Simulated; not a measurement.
**All-electron card of CaNiH₃**

```
Ca Ni H
1.0
     3.55100    0.00000    0.00000
     0.00000    3.55100    0.00000
     0.00000    0.00000    3.55100
Ca Ni H
1 1 3
Direct
  0.50000 0.50000 0.50000
  0.00000 0.00000 0.00000
  0.50000 0.00000 0.00000
  0.00000 0.50000 0.00000
  0.00000 0.00000 0.50000
```

Atoms are numbered in the order listed.

The cell is COD entry 1528847, as deposited and not checked against the literature; nothing was relaxed.

All numbers are computed: DFT, PBE, all-electron LAPW, scalar-relativistic; DFT, PBE, PAW with the program's default frozen-core files, scalar-relativistic.

For LAPW: a Γ-centred 10×10×10 k mesh, Fermi–Dirac smearing of 0.08 eV, basis error target 0.5 meV/atom, spin-polarised from start moments Ni2 1.5 μB (the moments died away, and the run ended non-magnetic). PAW takes a cutoff of 420 eV at this cell. The runs share mesh, smearing and spin set-up. Values come from LAPW unless marked.

| Quantity | Value |
| --- | --- |
| Pressure at this cell | -1.86 GPa |
| Band gap | none: bands cross the Fermi level, a metal |
| Density of states at the Fermi level (0.2 eV bin) | 0.95 states/eV per cell |
| Löwdin charges (with 0.49 e of the cell spilling out of the atomic basis, so their sizes and signs hang on that basis) | Ca1 1.52, Ni2 0.34, H3 -0.46 e |
| Bader charges (from the PAW run) | Ca1 +1.39, Ni2 -0.04, H3 -0.45 e |
| Volume per atom | 8.96 Å³ |

Time and hardware: of two timed runs behind this (inputs of 5 atoms), the shorter took 22 s of wall time and the longer 37 s, on 2 threads (processor not recorded). The program was a development build.
